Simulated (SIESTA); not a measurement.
Crystal: InTe.

```
Te In
1.0
     0.00000    3.08000    3.08000
     3.08000    0.00000    3.08000
     3.08000    3.08000    0.00000
Te In
1 1
Direct
  0.50000 0.50000 0.50000
  0.00000 0.00000 0.00000
```

Base run:

```yaml
Program: SIESTA 5.4.2
Functional: LDA
Potentials_or_basis: PseudoDojo 0.4 standard (LDA files)
Basis: DZP (energy shift 0.003 Ry; two zetas on semicore shells)
Grid_cutoff: 500 Ry
Energy_shift: 0.003 Ry
k_mesh: 8 × 8 × 8
Occupations: fermi-dirac, width 0.05 eV
Spin: no spin polarisation
```

Its results: band gap on the k mesh none (metal or under the smearing width); pressure -0.5 GPa.

Problem. The run is repeated on the same cell with these changes: functional from LDA to PBEsol; potentials or basis from PseudoDojo 0.4 standard (LDA files) to PseudoDojo 0.4 standard (PBEsol files). What comes out?

Solution. Band gap on the k mesh none (metal or under the smearing width); pressure 1.0 GPa.

Caveats: spin-orbit coupling is left out, which moves the levels of the heavy elements; the basis of atomic orbitals isn't converged, which shifts pressures, moduli and gaps.

Wall-clock times with 2 atoms in the input: LDA band structure, 32 s; PBEsol band structure, 33 s. They ran on one thread of Arm Neoverse V2. Launch command: `siesta < InTe.fdf > InTe.out 2>&1`. The times give a sense of scale, and aren't a controlled comparison. The hosts were shared, so the times are rough.
